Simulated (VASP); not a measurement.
# TlCl (Fm-3m) in VASP: single point with PBE+D3(BJ)

Aim: the single point of TlCl with PBE+D3(BJ).

Everything below comes from runs of VASP 6.6.1. Logs are shortened: lines on timing, memory, paths and dates and some standing lists are left out, and cuts for length are marked.

### 1 The cell of the first run

The structure is cubic, space group Fm-3m (No. 225). Conventional cell: a = 6.439 Å, b = 6.439 Å, c = 6.439 Å, α = 90.00°, β = 90.00°, γ = 90.00°. Tl (site symmetry m-3m) has 6 Cl at 3.22 Å as nearest neighbours. Cl (site symmetry m-3m) is surrounded by 6 Tl at 3.22 Å.

The cell comes from a database or a generator and needn't be the stable form of this composition.

### 2 Single point, PBE+D3(BJ) (the relaxed cell repeated 8 times, on the trajectory's mesh)

Contents of INCAR:

```
SYSTEM = TlCl
  PREC = Accurate
  ENCUT = 520
  EDIFF = 1E-6
  ISMEAR = 0
  SIGMA = 0.1
  LREAL = Auto
  LASPH = .True.
  NELM = 100
  ALGO = Fast
  ISIF = 2
  LWAVE = .False.
  LCHARG = .False.
  GGA = PE
  IVDW = 12
  NBANDS = 94
  ISYM = 0
```

Contents of KPOINTS:

```
Automatic mesh
0
Gamma
  2 2 2
  0.5 0.5 0.5
```

Contents of POSCAR:

```
TlCl
1.0
    6.4391015288      0.0000000000     -6.4391015288
    0.0000000000      6.4391015288     -6.4391015288
    6.4391015288      6.4391015288      0.0000000000
Tl Cl
8 8
Direct
    0.5000000000      0.5000000000      0.0000000000
    0.5000000000      0.5000000000      0.5000000000
    0.5000000000      0.0000000000      0.0000000000
    0.5000000000      0.0000000000      0.5000000000
    0.0000000000      0.5000000000      0.0000000000
    0.0000000000      0.5000000000      0.5000000000
    0.0000000000      0.0000000000      0.0000000000
    0.0000000000      0.0000000000      0.5000000000
    0.2500000000      0.2500000000      0.7500000000
    0.2500000000      0.2500000000      0.2500000000
    0.2500000000      0.7500000000      0.7500000000
    0.2500000000      0.7500000000      0.2500000000
    0.7500000000      0.2500000000      0.7500000000
    0.7500000000      0.2500000000      0.2500000000
    0.7500000000      0.7500000000      0.7500000000
    0.7500000000      0.7500000000      0.2500000000
```

Potentials or basis: VASP PAW PBE potentials, release 64 (Tl_d, Cl).

The run is started by

```bash
$ cat potpaw_PBE.64/Tl_d/POTCAR potpaw_PBE.64/Cl/POTCAR > POTCAR
$ mpirun -np 1 vasp_std > vasp.out
```

OUTCAR:

```text
SYSTEM = TlCl
   PREC = Accurate
   ENCUT = 520
   EDIFF = 1E-6
   ISMEAR = 0
   LREAL = Auto
   LASPH = .True.
   NELM = 100
   ISIF = 2
   GGA = PE
   IVDW = 12
   ISYM = 0
 IVDW          = 12

 ion  position               nearest neighbor table
   1  0.500  0.500  0.000-  10 3.22  11 3.22  12 3.22  13 3.22  14 3.22  15 3.22
   2  0.500  0.500  0.500-   9 3.22  11 3.22  12 3.22  13 3.22  14 3.22  16 3.22
   3  0.500  0.000  0.000-   9 3.22  10 3.22  12 3.22  13 3.22  15 3.22  16 3.22
   4  0.500  0.000  0.500-   9 3.22  10 3.22  11 3.22  14 3.22  15 3.22  16 3.22
   5  0.000  0.500  0.000-   9 3.22  10 3.22  11 3.22  14 3.22  15 3.22  16 3.22
   6  0.000  0.500  0.500-   9 3.22  10 3.22  12 3.22  13 3.22  15 3.22  16 3.22
[... 8 lines left out ...]
  15  0.750  0.750  0.750-   1 3.22   3 3.22   4 3.22   5 3.22   6 3.22   8 3.22
  16  0.750  0.750  0.250-   2 3.22   3 3.22   4 3.22   5 3.22   6 3.22   7 3.22

IMPORTANT INFORMATION: All symmetrisations will be switched off!
NOSYMM: (Re-)initialisation of all symmetry stuff for point group C_1.

----------------------------------------------------------------------------------------

                                     Primitive cell

  volume of cell :     533.9564

  direct lattice vectors                    reciprocal lattice vectors
     6.439101529  0.000000000 -6.439101529     0.077650585 -0.077650585 -0.077650585
     0.000000000  6.439101529 -6.439101529    -0.077650585  0.077650585 -0.077650585
     6.439101529  6.439101529  0.000000000     0.077650585  0.077650585  0.077650585

  length of vectors
     9.106264712  9.106264712  9.106264712     0.134494758  0.134494758  0.134494758

  position of ions in fractional coordinates (direct lattice)
     0.500000000  0.500000000  0.000000000
     0.500000000  0.500000000  0.500000000
     0.500000000  0.000000000  0.000000000
     0.500000000  0.000000000  0.500000000
     0.000000000  0.500000000  0.000000000
     0.000000000  0.500000000  0.500000000
[... 8 lines left out ...]
     0.750000000  0.750000000  0.750000000
     0.750000000  0.750000000  0.250000000

  ion indices of the primitive-cell ions
   primitive index   ion index
                 1           1
                 2           2
                 3           3
                 4           4
                 5           5
                 6           6
[... 8 lines left out ...]
                15          15
                16          16

----------------------------------------------------------------------------------------

 KPOINTS: Automatic mesh

Automatic generation of k-mesh.
 Grid dimensions read from file:
 generate k-points for:    2    2    2

 Generating k-lattice:

  Cartesian coordinates                     Fractional coordinates (reciprocal lattice)
     0.038825292 -0.038825292 -0.038825292     0.500000000  0.000000000  0.000000000
    -0.038825292  0.038825292 -0.038825292     0.000000000  0.500000000  0.000000000
     0.038825292  0.038825292  0.038825292     0.000000000  0.000000000  0.500000000

  Length of vectors
     0.067247379  0.067247379  0.067247379

  Shift w.r.t. Gamma in fractional coordinates (k-lattice)
     0.500000000  0.500000000  0.500000000

 Subroutine IBZKPT returns following result:
 ===========================================

 Found     16 irreducible k-points:

 Following reciprocal coordinates:
            Coordinates               Weight
  0.250000  0.250000  0.250000      2.000000
  0.250000  0.000000  0.000000      2.000000
  0.000000  0.000000 -0.250000      2.000000
  0.000000  0.250000  0.000000      2.000000
 -0.250000  0.250000  0.250000      2.000000
  0.250000 -0.250000  0.250000      2.000000
[... 8 lines left out ...]
  0.000000  0.250000  0.500000      2.000000
  0.500000  0.250000  0.000000      2.000000
   k-points           NKPTS =     16   k-points in BZ     NKDIM =     16   number of bands    NBANDS=     94
   number of dos      NEDOS =    301   number of ions     NIONS =     16
   total plane-waves  NPLWV = 343000
   dimension x,y,z NGX =    70 NGY =   70 NGZ =   70
   dimension x,y,z NGXF=   140 NGYF=  140 NGZF=  140
   ions per type =               8   8
   NGX,Y,Z   is equivalent  to a cutoff of  12.78, 12.78, 12.78 a.u.
   NGXF,Y,Z  is equivalent  to a cutoff of  25.56, 25.56, 25.56 a.u.
 SYSTEM =  TlCl
   PREC   = accura    normal or accurate (medium, high low for compatibility)
   ISTART =      0    job   : 0-new  1-cont  2-samecut
   ICHARG =      2    charge: 1-file 2-atom 10-const
   ISPIN  =      1    spin polarized calculation?
   LNONCOLLINEAR =      F non collinear calculations
   LSORBIT =      F    spin-orbit coupling
   LASPH  =      T    aspherical Exc in radial PAW
   ENCUT  =  520.0 eV  38.22 Ry    6.18 a.u.  16.93 16.93 16.93*2*pi/ulx,y,z
   NELM   =    100;   NELMIN=  2; NELMDL= -5     # of ELM steps
   EDIFF  = 0.1E-05   stopping-criterion for ELM
   LREAL  =      T    real-space projection
   EDIFFG = 0.1E-04   stopping-criterion for IOM
   NSW    =      0    number of steps for IOM
   IBRION =     -1    ionic relax: 0-MD 1-quasi-New 2-CG
   NFREE  =      0    steps in history (QN), initial steepest desc. (CG)
   ISIF   =      2    stress and relaxation
   ISYM   =      0    0-nonsym 1-usesym 2-fastsym
   POTIM  = 0.5000    time-step for ionic-motion
   TEBEG  =    0.0;   TEEND  =   0.0 temperature during run
   PSTRESS=    0.0 pullay stress
   NELECT =     160.0000    total number of electrons
   NUPDOWN=      -1.0000    fix difference up-down
   EMIN   =  10.00;   EMAX   =-10.00  energy-range for DOS
   EFERMI =   0.00;   METHOD = LEGACY
   ISMEAR =     0;   SIGMA  =   0.10  broadening in eV -4-tet -1-fermi 0-gaus
   EFERMI_NEDOS =   21; number of points for ismear=-14 and -15
   IALGO  =     68    algorithm
   IMIX   =      4    mixing-type and parameters
     AMIX     =   0.40;   BMIX     =  1.00
     AMIX_MAG =   1.60;   BMIX_MAG =  1.00
  volume/ion in A,a.u.               =      33.37       225.21
  Fermi-wavevector in a.u.,A,eV,Ry     =   1.095501  2.070197 16.328665  1.200123
  Thomas-Fermi vector in A             =   2.231826
   LORBIT       =      0    0 simple, 1 ext, 2 COOP (PROOUT), +10 PAW based schemes
   GGA     = PE    functional components
   LHFCALC =     F    Hartree Fock is set to
   AEXX    =    0.0000 exact exchange contribution
   IVDW    =    12    specifies the selected vdW correction
   LEPSILON=     F    determine dielectric tensor
   LRPA    =     F    only Hartree local field effects (RPA)
 non-spin polarized calculation
 RMM-DIIS sequential band-by-band and
 Gauss-broadening in eV      SIGMA  =   0.10
  energy-cutoff  :      520.00
  volume of cell :      533.96
 maximum number of plane-waves:     14390
 NGX is ok and might be reduce to    70
   NGX = 33   NGY = 33   NGZ = 33

 number of electron     159.9999999 magnetization

 Free energy of the ion-electron system (eV)
  ---------------------------------------------------
  ext. energy  EPLUGINS =         0.00000000
  ---------------------------------------------------
  free energy    TOTEN  =       -48.84130042 eV

  energy without entropy =      -48.84130042  energy(sigma->0) =      -48.84130042

 E-fermi :   1.7858     XC(G=0):  -8.1718

 val. band max:        1.2772129428   @ k =   0.2500   0.2500   0.2500
 cond. band min:       4.4447137779   @ k =   0.0000   0.0000  -0.2500
 fundamental gap:      3.1675008351
 Fermi energy:         1.7857733750

 k-point     1 :       0.2500    0.2500    0.2500
  band No.  band energies     occupation
      1     -12.2073      2.00000
      2     -12.0904      2.00000
      3     -12.0888      2.00000
      4     -12.0888      2.00000
      5     -12.0888      2.00000
      6     -12.0695      2.00000
[... 84 lines left out ...]
     91       6.5899      0.00000
     92       6.5930      0.00000

 k-point     2 :       0.2500    0.0000    0.0000
  band No.  band energies     occupation
      1     -12.2073      2.00000
      2     -12.0904      2.00000
      3     -12.0888      2.00000
      4     -12.0888      2.00000
      5     -12.0888      2.00000
      6     -12.0695      2.00000
[... 1319 lines left out ...]
     91       6.6545      0.00000
     92       6.6849      0.00000

 k-point    16 :       0.5000    0.2500    0.0000
  band No.  band energies     occupation
      1     -12.1588      2.00000
      2     -12.1197      2.00000
      3     -12.1092      2.00000
      4     -12.0844      2.00000
      5     -12.0844      2.00000
      6     -12.0743      2.00000
[... 84 lines left out ...]
     91       6.6461      0.00000
     92       6.6802      0.00000
 [bands above 92 left out]

------------------------ aborting loop because EDIFF is reached ----------------------------------------

 Edisp (eV)   -3.82045

 E8    (eV) :    -1.7627

  FORCE on cell =-STRESS in cart. coord.  units (eV):
  Direction    XX          YY          ZZ          XY          YZ          ZX
  --------------------------------------------------------------------------------------
  -------------------------------------------------------------------------------------
  Total       0.97466     0.97480     0.97488     0.00004    -0.00009    -0.00010
  in kB       2.92454     2.92495     2.92521     0.00013    -0.00026    -0.00030
  external pressure =        2.92 kB  Pullay stress =        0.00 kB

 VOLUME and BASIS-vectors are now :
 -----------------------------------------------------------------------------
  energy-cutoff  :      520.00
  volume of cell :      533.96
      direct lattice vectors                 reciprocal lattice vectors
     6.439101529  0.000000000 -6.439101529     0.077650585 -0.077650585 -0.077650585
     0.000000000  6.439101529 -6.439101529    -0.077650585  0.077650585 -0.077650585
     6.439101529  6.439101529  0.000000000     0.077650585  0.077650585  0.077650585

 POSITION                                       TOTAL-FORCE (eV/Angst)
 -----------------------------------------------------------------------------------
      3.21955      3.21955     -6.43910         0.000001      0.000002     -0.000002
      6.43910      6.43910     -6.43910        -0.000007      0.000004     -0.000001
      3.21955      0.00000     -3.21955         0.000006      0.000002      0.000000
      6.43910      3.21955     -3.21955        -0.000001     -0.000007      0.000002
      0.00000      3.21955     -3.21955         0.000005      0.000001      0.000001
      3.21955      6.43910     -3.21955        -0.000006     -0.000002     -0.000002
[... 8 lines left out ...]
      9.65865      9.65865     -9.65865         0.000006     -0.000001      0.000002
      6.43910      6.43910     -9.65865         0.000007      0.000005     -0.000005
 -----------------------------------------------------------------------------------
    total drift:                                0.000027      0.000037      0.000027

  FREE ENERGIE OF THE ION-ELECTRON SYSTEM (eV)
  ---------------------------------------------------
  free  energy   TOTEN  =       -52.6617537062 eV

  energy  without entropy=      -52.6617537062  energy(sigma->0) =      -52.66175371
```

It took 12 min on 1 thread of Intel Xeon 6975P-C (Granite Rapids), shared host; peak memory 0.96 GiB.

Results:

```yaml
Free_energy: -52.6618 eV
Pressure: 0.3 GPa
Band_gap_on_the_k_mesh: 3.17 eV
Dispersion_energy_per_atom: -0.239 eV
```

Levels at points of the mesh, in eV from the valence-band top:
```csv
k point,band 78,band 79,band 80,band 81,band 82,band 83
"(0.25, 0.25, 0.25)",-0.01,-0.01,0.00,3.17,3.17,3.17
```

Caveat: spin-orbit coupling is left out, which as a rule narrows the gap of such compounds by several tenths of an eV.
